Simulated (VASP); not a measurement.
# PbI2 (P-3m1) in VASP: notebook, part 2 of 2

VASP 6.6.1. Earlier steps stand in the parts before.

## (4) Band structure, PBEsol

INCAR

```
  PREC = Accurate
  ENCUT = 520
  EDIFF = 1E-7
  ISMEAR = 0
  SIGMA = 0.02
  LREAL = False
  LASPH = True
  NELM = 80
  ALGO = Normal
  ISIF = 2
  LWAVE = False
  LCHARG = False
  GGA = PS
```

KPOINTS

```
regular mesh
0
Gamma
  8 8 4
```

POSCAR

```
PbI2
1.0
    4.5550000000      0.0000000000      0.0000000000
   -2.2775000000      3.9447457142      0.0000000000
    0.0000000000      0.0000000000      6.9770000000
Pb I
1 2
Direct
    0.0000000000      0.0000000000      0.0000000000
    0.6666666667      0.3333333333      0.7350000000
    0.3333333333      0.6666666667      0.2650000000
```

KPOINTS_OPT

```
path GMKGALHA,LM,KH
15
line-mode
reciprocal
 0.0000000000  0.0000000000  0.0000000000  G
 0.5000000000  0.0000000000  0.0000000000  M

 0.5000000000  0.0000000000  0.0000000000  M
 0.3333333333  0.3333333333  0.0000000000  K

 0.3333333333  0.3333333333  0.0000000000  K
 0.0000000000  0.0000000000  0.0000000000  G

 0.0000000000  0.0000000000  0.0000000000  G
 0.0000000000  0.0000000000  0.5000000000  A

 0.0000000000  0.0000000000  0.5000000000  A
 0.5000000000  0.0000000000  0.5000000000  L

 0.5000000000  0.0000000000  0.5000000000  L
 0.3333333333  0.3333333333  0.5000000000  H

 0.3333333333  0.3333333333  0.5000000000  H
 0.0000000000  0.0000000000  0.5000000000  A

 0.5000000000  0.0000000000  0.5000000000  L
 0.5000000000  0.0000000000  0.0000000000  M

 0.3333333333  0.3333333333  0.0000000000  K
 0.3333333333  0.3333333333  0.5000000000  H
```

Potentials or basis: VASP PAW PBE potentials, release 64 (Pb_d, I).

Command:

```console
$ cat potpaw_PBE.64/Pb_d/POTCAR potpaw_PBE.64/I/POTCAR > POTCAR
$ mpirun -np 1 vasp_std > vasp.out
```

OUTCAR:

```text
PREC = Accurate
   ENCUT = 520
   EDIFF = 1E-7
   ISMEAR = 0
   LREAL = False
   LASPH = True
   NELM = 80
   ISIF = 2
   GGA = PS

 ion  position               nearest neighbor table
   1  0.000  0.000  0.000-   2 3.21   3 3.21   3 3.21   2 3.21   2 3.21   3 3.21
   2  0.667  0.333  0.735-   1 3.21   1 3.21   1 3.21
   3  0.333  0.667  0.265-   1 3.21   1 3.21   1 3.21

  LATTYP: Found a hexagonal cell.
 ALAT       =     4.5550000000
 C/A-ratio  =     1.5317233809

  Lattice vectors:
[... 697 lines left out ...]

  FORCE on cell =-STRESS in cart. coord.  units (eV):
  Direction    XX          YY          ZZ          XY          YZ          ZX
  --------------------------------------------------------------------------------------
  -------------------------------------------------------------------------------------
  Total       -0.0018228     -0.0018228      0.1142511      0.0000000     -0.0000000      0.0000000
  in kB       -0.0232958     -0.0232958      1.4601414      0.0000000     -0.0000000      0.0000000
  external PRESSURE =       0.4711833 kB  Pullay stress =       0.0000000 kB

 VOLUME and BASIS-vectors are now :
 -----------------------------------------------------------------------------
  energy-cutoff  :      520.00
  volume of cell :      125.36
      direct lattice vectors                 reciprocal lattice vectors
     4.555000000  0.000000000  0.000000000     0.219538968  0.126750882  0.000000000
    -2.277500000  3.944745714  0.000000000     0.000000000  0.253501765  0.000000000
     0.000000000  0.000000000  6.977000000     0.000000000  0.000000000  0.143328078

 POSITION                                       TOTAL-FORCE (eV/Angst)
 -----------------------------------------------------------------------------------
      0.00000      0.00000      0.00000        -0.000000      0.000000      0.000000
      2.27750      1.31492      5.12809         0.000000     -0.000000     -0.010130
     -0.00000      2.62983      1.84891        -0.000000      0.000000      0.010130
 -----------------------------------------------------------------------------------
    total drift:                               -0.000000     -0.000000      0.000000

  FREE ENERGIE OF THE ION-ELECTRON SYSTEM (eV)
  ---------------------------------------------------
  free  energy   TOTEN  =        -9.3375646608 eV

  energy  without entropy=       -9.3375646608  energy(sigma->0) =       -9.33756466
```

It took 3.5 min on 1 thread of Intel Xeon Platinum 8559C (Emerald Rapids), shared host; peak memory 0.32 GiB.

Results:

* Free energy: -9.3376 eV
* Pressure: 0.0 GPa
* Largest force: 0.010 eV/Å
* Band gap on the k mesh: 2.12 eV, direct
* Band gap along the path: 2.12 eV, direct

Forces in eV/Å, atoms in the order of the input:
```
Pb   0.000  0.000  0.000
I    0.000  0.000 -0.010
I    0.000  0.000  0.010
```

Stress tensor (GPa, compression positive):
```
0.00 0.00 0.00
0.00 0.00 0.00
0.00 0.00 0.15
```

Levels at the corners of the path, in eV from the valence-band top:
| point | band 11 | band 12 | band 13 | band 14 | band 15 | band 16 | band 17 | band 18 |
| --- | --- | --- | --- | --- | --- | --- | --- | --- |
| Γ | -1.02 | -0.93 | -0.93 | -0.71 | 2.37 | 3.31 | 3.31 | 6.24 |
| M | -2.11 | -1.59 | -0.77 | -0.38 | 2.78 | 3.66 | 4.72 | 4.95 |
| M | -2.11 | -1.59 | -0.77 | -0.38 | 2.78 | 3.66 | 4.72 | 4.95 |
| K | -2.35 | -1.63 | -1.63 | -0.70 | 4.27 | 4.27 | 4.56 | 6.30 |
| K | -2.35 | -1.63 | -1.63 | -0.70 | 4.27 | 4.27 | 4.56 | 6.30 |
| Γ | -1.02 | -0.93 | -0.93 | -0.71 | 2.37 | 3.31 | 3.31 | 6.24 |
| Γ | -1.02 | -0.93 | -0.93 | -0.71 | 2.37 | 3.31 | 3.31 | 6.24 |
| A | -1.16 | -0.75 | -0.75 | 0.00 | 2.12 | 3.12 | 3.12 | 6.29 |
| A | -1.16 | -0.75 | -0.75 | 0.00 | 2.12 | 3.12 | 3.12 | 6.29 |
| L | -1.75 | -1.36 | -1.14 | -0.66 | 3.16 | 3.69 | 4.13 | 5.69 |
| L | -1.75 | -1.36 | -1.14 | -0.66 | 3.16 | 3.69 | 4.13 | 5.69 |
| H | -2.70 | -0.76 | -0.76 | -0.08 | 3.31 | 3.31 | 4.13 | 6.92 |
| H | -2.70 | -0.76 | -0.76 | -0.08 | 3.31 | 3.31 | 4.13 | 6.92 |
| A | -1.16 | -0.75 | -0.75 | 0.00 | 2.12 | 3.12 | 3.12 | 6.29 |
| L | -1.75 | -1.36 | -1.14 | -0.66 | 3.16 | 3.69 | 4.13 | 5.69 |
| M | -2.11 | -1.59 | -0.77 | -0.38 | 2.78 | 3.66 | 4.72 | 4.95 |
| K | -2.35 | -1.63 | -1.63 | -0.70 | 4.27 | 4.27 | 4.56 | 6.30 |
| H | -2.70 | -0.76 | -0.76 | -0.08 | 3.31 | 3.31 | 4.13 | 6.92 |

Caveat: the PAW data sets were made with another functional, which shifts forces and pressure a little; spin-orbit coupling is left out, which as a rule narrows the gap of such compounds by several tenths of an eV; this functional lacks dispersion, which binds the layers, so the pressure and a relaxed spacing across them are unreliable. As with any semilocal functional, this PBEsol gap is likely too small.

## (5) Band structure, PBE, spin-orbit coupling, no magnetisation

INCAR

```
SYSTEM = PbI2
PREC = Accurate
ENCUT = 520
EDIFF = 1E-7
ISMEAR = 0
SIGMA = 0.02
LREAL = .False.
LASPH = .True.
NELM = 60
ALGO = Fast
ISIF = 2
LWAVE = .False.
LCHARG = .False.
MAGMOM = 0 0 0 0 0 0 0 0 0
LORBIT = 11
LSORBIT = .True.
GGA_COMPAT = .False.
GGA = PE
NBANDS = 41
KPAR = 2
```

KPOINTS

```
regular mesh
0
Gamma
  6 6 4
  0 0 0
```

POSCAR is that of step 4.

KPOINTS_OPT: that of step 4 with these lines changed.

```diff
@@ -1,3 +1,3 @@
 path GMKGALHA,LM,KH
-15
+20
 line-mode
```

Command:

```console
$ cat potpaw_PBE.64/Pb_d/POTCAR potpaw_PBE.64/I/POTCAR > POTCAR
$ mpirun -np 2 vasp_ncl > vasp.out
```

It took 7.7 min on 2 MPI ranks of Intel Xeon 6975P-C (Granite Rapids), shared host; peak memory 0.62 GiB.

It converged, with:

* Free energy: -9.2129 eV
* Pressure: 1.8 GPa
* Largest force: 0.198 eV/Å
* Valence electrons inside the program's atomic spheres: Pb 11.85; I 4.29

Forces in eV/Å, atoms in the order of the input:
```
Pb   0.000  0.000  0.000
I    0.000  0.000 -0.198
I    0.000  0.000  0.198
```

Stress tensor (GPa, compression positive):
```
1.76 0.00 0.00
0.00 1.76 0.00
0.00 0.00 1.94
```

Caveat: this functional lacks dispersion, which binds the layers, so the pressure and a relaxed spacing across them are unreliable.

## (6) Band structure, LDA, spin-orbit coupling, no magnetisation

INCAR: that of step 5 with these lines changed.

```diff
@@ -17,3 +17,2 @@
 GGA_COMPAT = .False.
-GGA = PE
 NBANDS = 41
```

KPOINTS is that of step 5.

POSCAR is that of step 5.

KPOINTS_OPT is that of step 5.

Potentials or basis: VASP PAW LDA potentials, release 64 (Pb_d, I).

Command:

```console
$ cat potpaw_LDA.64/Pb_d/POTCAR potpaw_LDA.64/I/POTCAR > POTCAR
$ mpirun -np 2 vasp_ncl > vasp.out
```

OUTCAR:

```text
SYSTEM = PbI2
   PREC = Accurate
   ENCUT = 520
   EDIFF = 1E-7
   ISMEAR = 0
   LREAL = .False.
   LASPH = .True.
   NELM = 60
   ISIF = 2
   LORBIT = 11
   LSORBIT = .True.

 ion  position               nearest neighbor table
   1  0.000  0.000  0.000-   2 3.21   3 3.21   3 3.21   2 3.21   2 3.21   3 3.21
   2  0.667  0.333  0.735-   1 3.21   1 3.21   1 3.21
   3  0.333  0.667  0.265-   1 3.21   1 3.21   1 3.21

  LATTYP: Found a hexagonal cell.
 ALAT       =     4.5550000000
 C/A-ratio  =     1.5317233809

  Lattice vectors:

 A1 = (   4.5550000000,   0.0000000000,   0.0000000000)
 A2 = (  -2.2775000000,   3.9447457142,   0.0000000000)
 A3 = (   0.0000000000,   0.0000000000,   6.9770000000)

Analysis of symmetry for initial positions (statically):
=====================================================================
 Subroutine PRICEL returns:
 Original cell was already a primitive cell.

 Routine SETGRP: Setting up the symmetry group for a
 hexagonal supercell.

 Subroutine GETGRP returns: Found 12 space group operations
 (whereof 12 operations were pure point group operations)
[... 1269 lines left out ...]
    -0.0137839    -0.0138439    -0.0411549     0.0000000    -0.0137839
    -0.0549608    -0.0137839     0.0000000    -0.0137839     0.0000000
 l=   3
     0.0000000     0.0000000     0.0000000     0.0000000     0.0000000     0.0000000     0.0000000
     0.0000000     0.0000000     0.0000000     0.0000000     0.0000000     0.0000000     0.0000000
     0.0000000     0.0000000     0.0000000     0.0000000     0.0000000     0.0000000     0.0000000
     0.0000000     0.0000000     0.0000000     0.0000000     0.0000000     0.0000000     0.0000000
[... 29 lines left out ...]
 l=   2
     0.0000000     0.0000011     0.0000000     0.0000011     0.0000057
     0.0000011     0.0000000     0.0000062     0.0000066     0.0000011
     0.0000000     0.0000062     0.0000000     0.0000062     0.0000000
     0.0000011     0.0000066     0.0000062     0.0000000     0.0000011
     0.0000057     0.0000011     0.0000000     0.0000011     0.0000000
 l=   3
     0.0000000     0.0000000     0.0000000     0.0000000     0.0000000     0.0000000     0.0000000
     0.0000000     0.0000000     0.0000000     0.0000000     0.0000000     0.0000000     0.0000000
     0.0000000     0.0000000     0.0000000     0.0000000     0.0000000     0.0000000     0.0000000
     0.0000000     0.0000000     0.0000000     0.0000000     0.0000000     0.0000000     0.0000000
     0.0000000     0.0000000     0.0000000     0.0000000     0.0000000     0.0000000     0.0000000
     0.0000000     0.0000000     0.0000000     0.0000000     0.0000000     0.0000000     0.0000000
     0.0000000     0.0000000     0.0000000     0.0000000     0.0000000     0.0000000     0.0000000

 total charge

# of ion       s       p       d       tot
------------------------------------------
    1        1.489   0.535   9.835  11.858
    2        1.521   2.747   0.012   4.280
    3        1.521   2.747   0.012   4.280
--------------------------------------------------
tot          4.531   6.028   9.858  20.417

 magnetization (x)

# of ion       s       p       d       tot
------------------------------------------
    1       -0.000   0.000   0.000  -0.000
    2        0.000  -0.000   0.000  -0.000
    3        0.000   0.000   0.000   0.000
--------------------------------------------------
tot          0.000  -0.000   0.000  -0.000

 magnetization (y)

# of ion       s       p       d       tot
------------------------------------------
    1        0.000  -0.000   0.000  -0.000
    2        0.000  -0.000   0.000  -0.000
    3        0.000   0.000  -0.000   0.000
--------------------------------------------------
tot          0.000  -0.000   0.000  -0.000

 magnetization (z)

# of ion       s       p       d       tot
------------------------------------------
    1        0.000  -0.000  -0.000   0.000
    2        0.000   0.000   0.000   0.000
    3        0.000   0.000   0.000   0.000
--------------------------------------------------
tot          0.000  -0.000  -0.000   0.000
```

stdout:

```text
POSCAR found type information on POSCAR PbI
 POSCAR found :  2 types and       3 ions
 scaLAPACK will be used
 LDA part: xc-table for (Slater(with rela. corr.)+CA(PZ))
 , standard interpolation
 POSCAR, INCAR and KPOINTS ok, starting setup
 FFT: planning ... GRIDC
 FFT: planning ... GRID_SOFT
 FFT: planning ... GRID
 WAVECAR not read
 entering main loop
 Start KPOINTS_OPT (optional k-point list driver)
k-point batch [1-24\180]
k-point batch [25-48\180]
k-point batch [49-72\180]
k-point batch [73-96\180]
k-point batch [97-120\180]
k-point batch [121-144\180]
k-point batch [145-168\180]
k-point batch [169-180\180]
```

Wall time 7.5 min (2 MPI ranks of Intel Xeon 6975P-C (Granite Rapids), shared host); peak memory 0.57 GiB.

Results:

```yaml
Free_energy: -10.7197 eV
Pressure: -1.0 GPa
Largest_force: 0.029 eV/Å
Valence_electrons_inside_the_program's_atomic_spheres: Pb 11.86; I 4.28
```

Forces on the atoms (eV/Å):
```
Pb   0.000  0.000  0.000
I    0.000  0.000  0.029
I    0.000  0.000 -0.029
```

## (7) For comparison

An earlier run on the cell as given: functional PBEsol; potentials or basis VASP PAW PBE potentials, release 64 (Pb_d, I); cutoff 520 eV; k mesh 7 × 7 × 4; occupations fermi-dirac, width 0.05 eV; no spin polarisation.

* Pressure: 0.0 GPa
* Largest force: 0.010 eV/Å
* Band gap on the k mesh: 2.12 eV, direct

## (8) Overview

| task | level | potentials or basis | spin | k mesh | smearing | gap on the mesh (eV) | pressure (GPa) | largest force (eV/Å) |
| --- | --- | --- | --- | --- | --- | --- | --- | --- |
| band structure | LDA | VASP PAW LDA potentials, release 64 (Pb_d, I) | off | 8 × 8 × 4 | gaussian 0.02 eV | 2.03 | -1.0 | 0.06 |
| band structure | PBE | VASP PAW PBE potentials, release 64 (Pb_d, I) | off | 8 × 8 × 4 | gaussian 0.02 eV | 2.22 | 1.8 | 0.17 |
| band structure | PBEsol | VASP PAW PBE potentials, release 64 (Pb_d, I) | off | 8 × 8 × 4 | gaussian 0.02 eV | 2.12 | 0.0 | 0.01 |
| band structure | PBE | VASP PAW PBE potentials, release 64 (Pb_d, I) | SOC, no magnetisation | 6 × 6 × 4 | gaussian 0.02 eV | - | 1.8 | 0.20 |
| band structure | LDA | VASP PAW LDA potentials, release 64 (Pb_d, I) | SOC, no magnetisation | 6 × 6 × 4 | gaussian 0.02 eV | - | -1.0 | 0.03 |
| single point | PBEsol | VASP PAW PBE potentials, release 64 (Pb_d, I) | off | 7 × 7 × 4 | fermi-dirac 0.05 eV | 2.12 | 0.0 | 0.01 |

Alike in all rows: cell as given; cutoff (eV) 520.

Caveats: spin-orbit coupling is left out, which as a rule narrows the gap of such compounds by several tenths of an eV (some runs); this functional lacks dispersion, which binds the layers, so the pressure and a relaxed spacing across them are unreliable (some runs); the PAW data sets were made with another functional, which shifts forces and pressure a little (some runs); an odd mesh through Γ misses points on the zone boundary, where band edges often lie (some runs).

Total energies depend on the potentials used, so only differences within one code and one set of settings carry meaning.
